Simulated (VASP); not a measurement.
CoC23 (a cell with a defect):

```
Co C
1.0
     0.00000    5.35032    5.35032
     3.56688    0.00000    3.56688
     3.56688    3.56688    0.00000
Co C
1 23
Direct
  0.98785 0.00496 0.00205
  0.00355 0.00025 0.49390
  0.00351 0.49700 0.99734
  0.00456 0.49657 0.49379
  0.33294 0.00205 0.99932
  0.33977 0.99789 0.48901
  0.33988 0.49161 0.99526
  0.33401 0.49975 0.49710
  0.66685 0.99811 0.99527
  0.66044 0.00155 0.50451
  0.66054 0.50719 0.99884
  0.66855 0.49884 0.49611
  0.09610 0.13748 0.13443
  0.10062 0.13481 0.57517
  0.10066 0.57807 0.13203
  0.08636 0.62358 0.62062
  0.42623 0.11696 0.11427
  0.41302 0.12457 0.62862
  0.41313 0.63130 0.12189
  0.41930 0.62283 0.62024
  0.70330 0.14936 0.14670
  0.75215 0.12525 0.62052
  0.75212 0.62340 0.12254
  0.75029 0.62425 0.62157
```

Base run:

- Program: VASP 6.6.1
- Functional: PBEsol
- Potentials or basis: VASP PAW PBE potentials, release 64 (Co, C)
- Cutoff: 450 eV
- k mesh: 3 × 5 × 5
- Occupations: gaussian, width 0.03 eV
- Spin: collinear spin, ferromagnetic start
- Starting moments: [5.0, 0.0, 0.0, 0.0, 0.0, 0.0, 0.0, 0.0, 0.0, 0.0, 0.0, 0.0, 0.0, 0.0, 0.0, 0.0, 0.0, 0.0, 0.0, 0.0, 0.0, 0.0, 0.0, 0.0] μB
- Fixed moment: 5 μB
- Hubbard terms: Co d U = 4 eV

Its results: net moment 5.00 μB per cell; site moments Co +2.98; C +0.02, +0.00, -0.00, +0.01, +0.27, +0.26, +0.03, +0.09, +0.04, +0.23 μB; largest force 0.037 eV/Å.

Q: After a change of settings the same cell gave: net moment 1.00 μB per cell; site moments Co +0.79; C +0.00, +0.01, -0.00, -0.02, -0.01, +0.05 μB; largest force 2.109 eV/Å. Which change was it?
A. k mesh from 3 × 5 × 5 to 3 × 4 × 4; fixed moment from 5 μB to none
B. k mesh from 3 × 5 × 5 to 3 × 4 × 4; hubbard terms from Co d U = 4 eV to none
C. k mesh from 3 × 5 × 5 to 3 × 4 × 4; hubbard terms from Co d U = 4 eV to Co d U = 6 eV

A: A.

Caveats: some runs use coarse meshes; the PAW data sets were made with another functional, which shifts forces and pressure a little; the U is typed as a test and isn't derived for this compound; the total moment is fixed, so each spin has its own Fermi level (some runs); the moment fell far below its start of 5 μB, so a state of higher moment may lie lower in energy (some runs).

Wall times with 24 atoms in the input: PBEsol+U single point (3 runs), 2.4 to 3.3 min each; PBEsol single point, 2.7 min. They ran on 4 MPI ranks of Intel Xeon 6975P-C (Granite Rapids). Launch command: `mpirun -np 4 vasp_std > vasp.out`. This isn't a like-for-like benchmark. The hosts were shared with other jobs, which can slow a run.
